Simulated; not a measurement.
# SiO2 (Ama2): equation of state

How stiff is SiO2 in PBE, and what volume does it want? The cell is scaled to several volumes.

All numbers are computed with an electronic-structure code; they aren't measurements. Logs are shortened: lines on timing, memory, paths and dates and some standing lists are left out, and cuts for length are marked.

### Step 1. The structure

It takes space group Ama2 (No. 40, orthorhombic). The conventional cell has a = 8.277 Å, b = 8.809 Å, c = 4.962 Å, α = 90.00°, β = 90.00°, γ = 90.00°. Si (site symmetry 1) is surrounded by 4 O at 1.61 Å. Around O (site symmetry 1) lie 2 Si at 1.61 Å. O (site symmetry 2) has 2 Si at 1.61 Å as nearest neighbours. Around O (site symmetry m) lie 2 Si at 1.61 Å.

The cell comes from a database or a generator and needn't be the stable form of this composition.

### Step 2. Single point, PBE, 14.17 Å³/atom (volume scaled by 0.94)

input.yaml

```yaml
crystal:
  lattice:
    - [8.1080930264, 0.0, 0.0]
    - [0.0, 4.3144282935, 2.4303682234]
    - [0.0, -4.3144282935, 2.4303682234]
  atoms:
    - { symbol: Si, position: [0.06267094, 0.65976343, 0.33132652] }
    - { symbol: Si, position: [0.56267094, 0.33132652, 0.65976343] }
    - { symbol: Si, position: [0.43732906, 0.65976343, 0.33132652] }
    - { symbol: Si, position: [0.93732906, 0.33132652, 0.65976343] }
    - { symbol: O, position: [0.95668027, 0.96807212, 0.53467447] }
    - { symbol: O, position: [0.5, 0.39658322, 0.39658322] }
    - { symbol: O, position: [0.04331973, 0.53467447, 0.96807212] }
    - { symbol: O, position: [0.75, 0.42638748, 0.73876801] }
    - { symbol: O, position: [0.45668027, 0.53467447, 0.96807212] }
    - { symbol: O, position: [0.25, 0.73876801, 0.42638748] }
    - { symbol: O, position: [0.54331973, 0.96807212, 0.53467447] }
    - { symbol: O, position: [0.0, 0.39658322, 0.39658322] }
hamiltonian:
  xc: pbe
  pseudopotentials: { kind: paw }
kpoints:
  mp_grid: { grid: [4, 6, 6] }
scf:
  occupations: { method: fermi_dirac, width: 0.05 }
output:
  forces: true
  stress: true
  eigenvalues: true
```

Potentials or basis: built-in PAW.

Started as:

```
$ dft run input.yaml --threads 4 --pin off --max-ram 11264MiB --backend cpu --events-out ev --progress --plain --runs-dir out
```

The program printed:

```text
Warning: RAYON_NUM_THREADS=4 ignored (pool sized by the plan → 4); use --threads N
Engine: dft, aarch64-unknown-linux-gnu
Pseudopotentials: kind: paw
Pseudopotential: Si, paw, valence charge 4, recommended cutoff 420 eV (normal), Si.paw
Pseudopotential: O, paw, valence charge 6, recommended cutoff 420 eV (normal), O.paw
Functional definition: PBE
  parameter kappa = 0.804
  parameter beta = 0.06672455060314922
  exchange = pbe_x(kappa = kappa, mu = beta*pi^2/3)
  correlation = pbe_c(beta = beta)
Crystal: 12 atoms, lattice volume = 170.037 Å³
Basis set: ecut = 420 eV, 3337 PW (Γ), exchange–correlation on 120×72×72 points (8 copies of the dense FFT grid, shifted against one another)
Bands: 44, of which v1, the nominal top of the filled ones, is band 32 counted from 1 (31 counted from 0)
Symmetry: 4 space group operations
Space group: Ama2 (ITA 40), of the structure as read, at distance tolerance 5.5e-5 Å
k-points: 39 of 144 (time reversal used)
Non-local potential: Si, projectors of the file, l = 0: 2, l = 1: 2, l = 2: 2
Non-local potential: O, projectors of the file, l = 0: 2, l = 1: 2, l = 2: 1
PAW form: soft (Blöchl's): semilocal exchange-correlation on the pseudo side does not see the compensation charge
PAW one-centre angular grid: Si, 110 points (default); XC on 64 Gauss nodes
PAW one-centre angular grid: O, 110 points (default); XC on 64 Gauss nodes
Initial density: superposition of atomic densities (neutral atoms: chi_scale 0, normalization atom), corrected by the library's trained network
Initial wavefunctions: pseudopotential atomic-orbital guess
Functional: x = pbe(κ = 0.804, μ = 0.2195149727645171), c = pbe(β = 0.06672455060314922)
SCF iter   1: F=—  HF=-7095.636362 eV  |F-HF|=—  |Δ(HF+E_count)|=         —  Δρ=1.05e-3  dr2=5.16e-4  ethr=1.77e-3  ⟨swp⟩=7.2  Hψ=9224  notcnv=0  defer=61
preconditioner: auto → Resta (q_TF=auto, 2.318 Å⁻¹)  ε∞=2.7  [insulator: Δε(μ)=6.097 eV  Ē_g=17.240 eV  σ=0.050 eV  W_gap=1.00  n_scr=34 (ndim 8)  ℏωp=22.8 eV  f_vac=0.244  D(μ)=0.00/eV (n_scr^D=0)  ε∞_Penn≈2.7]
SCF iter   2: F=—  HF=-7095.639673 eV  |F-HF|=—  |Δ(HF+E_count)|=   3.31e-3  Δρ=5.94e-4  dr2=1.89e-4  ethr=8.06e-7  ⟨swp⟩=2.7  Hψ=3355  notcnv=0  defer=121
SCF iter   3: F=—  HF=-7095.640784 eV  |F-HF|=—  |Δ(HF+E_count)|=   1.11e-3  Δρ=2.45e-4  dr2=7.13e-5  ethr=2.95e-7  ⟨swp⟩=2.0  Hψ=2778  notcnv=0  defer=24
automatic band count: iteration 3 solves 41 bands in place of 44: the levels show a gap, and the empty bands left out lie too high to hold charge; the band table lists the bands solved (type scf.n_extra_bands for more)
SCF iter   4: F=—  HF=-7095.640899 eV  |F-HF|=—  |Δ(HF+E_count)|=   1.15e-4  Δρ=5.31e-5  dr2=3.51e-6  ethr=1.11e-7  ⟨swp⟩=2.0  Hψ=2509  notcnv=0  defer=24
SCF iter   5: F=—  HF=-7095.640902 eV  |F-HF|=—  |Δ(HF+E_count)|=   3.49e-6  Δρ=2.19e-5  dr2=7.36e-7  ethr=5.48e-9  ⟨swp⟩=2.6  Hψ=2888  notcnv=0  defer=24
SCF iter   6: F=—  HF=-7095.640903 eV  |F-HF|=—  |Δ(HF+E_count)|=   9.41e-7  Δρ=1.50e-5  dr2=2.86e-7  ethr=1.15e-9  ⟨swp⟩=2.0  Hψ=2611  notcnv=0  defer=24
SCF iter   7: F=-7095.640903 eV  HF=-7095.640903 eV  |F-HF|=5.63e-9  |Δ(HF+E_count)|=   2.51e-8  Δρ=3.05e-6  dr2=9.79e-9  ethr=1.56e-10  ⟨swp⟩=7.5  Hψ=7914  notcnv=0
SCF 1 converged in 7 iterations: F = -7095.640903 eV  dr2 = 9.79e-9
SCF converged after 7 iterations
Free energy (F): -7095.640903 eV
Harris-Foulkes:  -7095.640903 eV  (|F-HF|=5.63e-9)
Internal energy: -7095.640903 eV  (E = F + TS)
E sigma→0 (E₀):  -7095.640903 eV
Fermi energy:    4.429516 eV
--- Per-component energies (eV) ---
  E_band       = -358.753449
  E_kinetic    = 1629.284960
  E_local      = -4703.289530  (includes V_loc(G=0)·N_el)
  E_nonlocal   = 487.071540
  E_hartree    = 1746.512671
  E_xc         = -821.922766
  E_vxc        = -954.528394  (∫ρ·V_xc dr)
  E_paw        = -3328.646534  (= ΣΔE_a)
  E_vpaw       = -310.333701  (= ΣTr[D̂ρ^β])
  E_aug_tail   = 0.021002  (compensation charges beyond the density's cutoff)
  E_ewald      = -2104.672245
  E_smearing   = -0.000000  (= −TS)
  E_closure    = 0.000000  (closes the sum)
  Σ components = -7095.640903   (vs F -7095.640903, Δ=0.00e0)
--- Forces (eV/Å), atoms counted from 1 ---
  atom   1  Si     0.00768252    -0.00930070     0.00243440
  atom   2  Si     0.00768252     0.00930070     0.00243440
  atom   3  Si    -0.00768252    -0.00930070     0.00243440
  atom   4  Si    -0.00768252     0.00930070     0.00243440
  atom   5  O     -0.76302210    -0.63924795     0.06124077
  atom   6  O      0.00000000     0.00000000    -1.04938081
  atom   7  O      0.76302210     0.63924795     0.06124077
  atom   8  O     -0.00000000     0.15259891     0.92203868
  atom   9  O     -0.76302210     0.63924795     0.06124077
  atom  10  O      0.00000000    -0.15259891     0.92203868
  atom  11  O      0.76302210    -0.63924795     0.06124077
  atom  12  O      0.00000000     0.00000000    -1.04938081
  max |Σ_I F_I| component: 1.64e-5 eV/Å
--- Stress (GPa, compression-positive) ---
       16.402281       0.000000       0.000000
        0.000000      16.189834       0.000000
        0.000000       0.000000      16.557798
  P = ⅓ Tr σ = 16.3833 GPa (163.833 kbar)
--- Band table (eV; the first three rows and the last of 39) ---
  k-point 0: bands = ["-18.3105", "-17.8376", "-16.7737", "-16.0703", "-16.0698", "-16.0255", "-16.0171", "-16.0145", "-8.1814", "-7.1144", "-4.9174", "-4.5264", "-4.4059", "-4.3172", "-4.1010", "-3.9752", "-1.8296", "-1.6248", "-1.2326", "-1.0343", "-0.7973", "-0.5467", "-0.5025", "-0.4551", "-0.4545", "-0.4223", "0.4689", "0.5904", "0.5904", "0.9943", "1.2046", "1.3173", "7.4162", "10.0019", "10.2332", "10.6847", "10.9131", "12.0110", "12.0960", "12.4216", "12.7071"]
  k-point 1: bands = ["-18.2306", "-17.7513", "-16.8717", "-16.1614", "-16.0816", "-16.0749", "-16.0264", "-16.0237", "-7.9810", "-6.9263", "-5.1776", "-4.5901", "-4.3647", "-4.2729", "-3.9911", "-3.8564", "-1.8720", "-1.6552", "-1.2359", "-1.0917", "-0.7854", "-0.7753", "-0.5840", "-0.4497", "-0.4047", "-0.2536", "0.2614", "0.5435", "0.6120", "0.9817", "1.1171", "1.2771", "7.8005", "10.3117", "10.3417", "10.7859", "11.0911", "11.9239", "11.9712", "12.1266", "12.6951"]
  k-point 2: bands = ["-18.0177", "-17.5200", "-17.1299", "-16.4930", "-16.0932", "-16.0848", "-16.0452", "-16.0368", "-7.4889", "-6.4754", "-5.7065", "-4.8164", "-4.2547", "-4.1455", "-3.7876", "-3.6933", "-1.9487", "-1.6970", "-1.3129", "-1.2552", "-1.1927", "-0.7212", "-0.6865", "-0.3941", "-0.2511", "-0.0954", "0.0674", "0.4211", "0.5713", "0.9000", "0.9005", "1.1988", "8.7547", "10.5834", "10.9290", "10.9951", "11.2917", "11.6094", "11.9557", "11.9681", "12.4284"]
  k-point 38: bands = ["-17.6836", "-17.6836", "-16.9384", "-16.9384", "-16.0772", "-16.0772", "-16.0701", "-16.0701", "-6.8125", "-6.8125", "-5.1860", "-5.1860", "-3.9998", "-3.9998", "-3.8859", "-3.8859", "-1.6963", "-1.6963", "-1.2235", "-1.2235", "-1.1497", "-1.1497", "-0.7323", "-0.7323", "-0.4996", "-0.4996", "0.2278", "0.2278", "0.7379", "0.7379", "1.0167", "1.0167", "10.1883", "10.1883", "10.3943", "10.3943", "11.3983", "11.3983", "12.2329", "12.2329", "12.7145"]
```

It took 5.1 s on 4 threads of Arm Neoverse V2, shared host; peak memory 0.55 GiB.

Results:

* Free energy: -7095.6409 eV
* Pressure: 16.4 GPa
* Largest force: 1.049 eV/Å
* Band gap on the k mesh: 6.10 eV, direct

Caveat: the pressure holds a Pulay correction of +0.5 GPa for the finite cutoff; forces of over 1 eV/Å show positions far from the minimum, so gaps and moduli don't describe the material at rest.

### Step 3. Single point, PBE, 14.47 Å³/atom (volume scaled by 0.96)

Changes to input.yaml since step 2:

```diff
@@ -2,5 +2,5 @@
   lattice:
-    - [8.1080930264, 0.0, 0.0]
-    - [0.0, 4.3144282935, 2.4303682234]
-    - [0.0, -4.3144282935, 2.4303682234]
+    - [8.1651941544, 0.0, 0.0]
+    - [0.0, 4.3448125924, 2.4474840565]
+    - [0.0, -4.3448125924, 2.4474840565]
   atoms:
```

Potentials or basis: built-in PAW.

Started as:

```
$ dft run input.yaml --threads 4 --pin off --max-ram 11264MiB --backend cpu --events-out ev --progress --plain --runs-dir out
```

Wall time 5.2 s (4 threads of Arm Neoverse V2, shared host); peak memory 0.56 GiB.

Results (log left out):

| Item | Value |
| --- | --- |
| Free energy | -7095.9605 eV |
| Pressure | 12.0 GPa |
| Largest force | 0.769 eV/Å |
| Band gap on the k mesh | 6.00 eV, direct |

Caveat: the pressure holds a Pulay correction of +0.5 GPa for the finite cutoff.

### Step 4. Single point, PBE, 14.77 Å³/atom (volume scaled by 0.98)

Changes to input.yaml since step 3:

```diff
@@ -2,5 +2,5 @@
   lattice:
-    - [8.1651941544, 0.0, 0.0]
-    - [0.0, 4.3448125924, 2.4474840565]
-    - [0.0, -4.3448125924, 2.4474840565]
+    - [8.2215076177, 0.0, 0.0]
+    - [0.0, 4.3747777641, 2.4643637903]
+    - [0.0, -4.3747777641, 2.4643637903]
   atoms:
```

Started as:

```
$ dft run input.yaml --threads 4 --pin off --max-ram 11264MiB --backend cpu --events-out ev --progress --plain --runs-dir out
```

It took 5.1 s on 4 threads of Arm Neoverse V2, shared host; peak memory 0.56 GiB.

The run converged. Its results:

```yaml
Free_energy: -7096.1865 eV
Pressure: 8.0 GPa
Largest_force: 0.511 eV/Å
Band_gap_on_the_k_mesh: 5.91 eV, direct
```

Caveat: the pressure holds a Pulay correction of +0.5 GPa for the finite cutoff.

### Step 5. Single point, PBE, 15.07 Å³/atom

Changes to input.yaml since step 4:

```diff
@@ -2,5 +2,5 @@
   lattice:
-    - [8.2215076177, 0.0, 0.0]
-    - [0.0, 4.3747777641, 2.4643637903]
-    - [0.0, -4.3747777641, 2.4643637903]
+    - [8.27706003, 0.0, 0.0]
+    - [0.0, 4.40433797, 2.4810154021]
+    - [0.0, -4.40433797, 2.4810154021]
   atoms:
```

Started as:

```
$ dft run input.yaml --threads 4 --pin off --max-ram 11264MiB --backend cpu --events-out ev --progress --plain --runs-dir out
```

It took 5.5 s on 4 threads of Arm Neoverse V2, shared host; peak memory 0.57 GiB.

Results (log left out):

```yaml
Free_energy: -7096.3269 eV
Pressure: 4.5 GPa
Largest_force: 0.273 eV/Å
Band_gap_on_the_k_mesh: 5.80 eV, direct
```

Caveat: the pressure holds a Pulay correction of +0.5 GPa for the finite cutoff.

### Step 6. Single point, PBE, 15.38 Å³/atom (volume scaled by 1.02)

Changes to input.yaml since step 5:

```diff
@@ -2,5 +2,5 @@
   lattice:
-    - [8.27706003, 0.0, 0.0]
-    - [0.0, 4.40433797, 2.4810154021]
-    - [0.0, -4.40433797, 2.4810154021]
+    - [8.3318765946, 0.0, 0.0]
+    - [0.0, 4.4335066212, 2.4974464465]
+    - [0.0, -4.4335066212, 2.4974464465]
   atoms:
@@ -29 +29,5 @@
   eigenvalues: true
+  write_density: true
+  write_potential: true
+  elf: true
+  volumetric_format: npy
```

Potentials or basis: built-in PAW.

Started as:

```
$ dft run input.yaml --threads 4 --pin off --max-ram 11264MiB --backend cpu --events-out ev --progress --plain --runs-dir out
```

Wall time 8.8 s (4 threads of Arm Neoverse V2, shared host); peak memory 0.6 GiB.

Results (log left out):

- Free energy: -7096.3904 eV
- Pressure: 1.2 GPa
- Largest force: 0.058 eV/Å
- Band gap on the k mesh: 5.69 eV, direct

Caveat: the pressure holds a Pulay correction of +0.5 GPa for the finite cutoff.

### Step 7. Single point, PBE, 15.68 Å³/atom (volume scaled by 1.04)

Changes to input.yaml since step 6:

```diff
@@ -2,5 +2,5 @@
   lattice:
-    - [8.3318765946, 0.0, 0.0]
-    - [0.0, 4.4335066212, 2.4974464465]
-    - [0.0, -4.4335066212, 2.4974464465]
+    - [8.3859812054, 0.0, 0.0]
+    - [0.0, 4.4622964319, 2.5136640857]
+    - [0.0, -4.4622964319, 2.5136640857]
   atoms:
@@ -29,5 +29 @@
   eigenvalues: true
-  write_density: true
-  write_potential: true
-  elf: true
-  volumetric_format: npy
```

Started as:

```
$ dft run input.yaml --threads 4 --pin off --max-ram 11264MiB --backend cpu --events-out ev --progress --plain --runs-dir out
```

Run time: 5.9 s. Hardware: 4 threads of Arm Neoverse V2, shared host; peak memory 0.58 GiB.

The run converged. Its results:

```yaml
Free_energy: -7096.3841 eV
Pressure: -1.7 GPa
Largest_force: 0.150 eV/Å
Band_gap_on_the_k_mesh: 5.58 eV, direct
```

Caveat: the pressure holds a Pulay correction of +0.5 GPa for the finite cutoff.

### Step 8. Single point, PBE, 15.98 Å³/atom (volume scaled by 1.06)

Changes to input.yaml since step 7:

```diff
@@ -2,5 +2,5 @@
   lattice:
-    - [8.3859812054, 0.0, 0.0]
-    - [0.0, 4.4622964319, 2.5136640857]
-    - [0.0, -4.4622964319, 2.5136640857]
+    - [8.4393965385, 0.0, 0.0]
+    - [0.0, 4.4907194685, 2.5296751166]
+    - [0.0, -4.4907194685, 2.5296751166]
   atoms:
@@ -29 +29,5 @@
   eigenvalues: true
+  write_density: true
+  write_potential: true
+  elf: true
+  volumetric_format: npy
```

Started as:

```
$ dft run input.yaml --threads 4 --pin off --max-ram 11264MiB --backend cpu --events-out ev --progress --plain --runs-dir out
```

It took 9.5 s on 4 threads of Arm Neoverse V2, shared host; peak memory 0.6 GiB.

The run converged. Its results:

```
Free energy            : -7096.3147 eV
Pressure               : -4.4 GPa
Largest force          : 0.336 eV/Å
Band gap on the k mesh : 5.45 eV, direct
```

Caveat: the pressure holds a Pulay correction of +0.5 GPa for the finite cutoff.

### Step 9. Equation of state, PBE

Potentials or basis: built-in PAW.

This step only gathers the single runs of the series.

What came out:

```yaml
Equilibrium_volume: 15.50 Å³/atom
Bulk_modulus_at_fixed_shape_and_positions: 153 GPa
Pressure_derivative_of_the_bulk_modulus: 4.1
```

Energy against volume, from the lowest point:
```
volume (Å³/atom)  energy (meV/atom)
          14.170              62.46
          14.471              35.83
          14.773              16.99
          15.074               5.29
          15.376               0.00
          15.677               0.53
          15.979               6.31
```

Caveat: the cell was scaled at fixed shape and fractional positions, which overstates the stiffness of a crystal with free parameters, most of all of layers and chains.
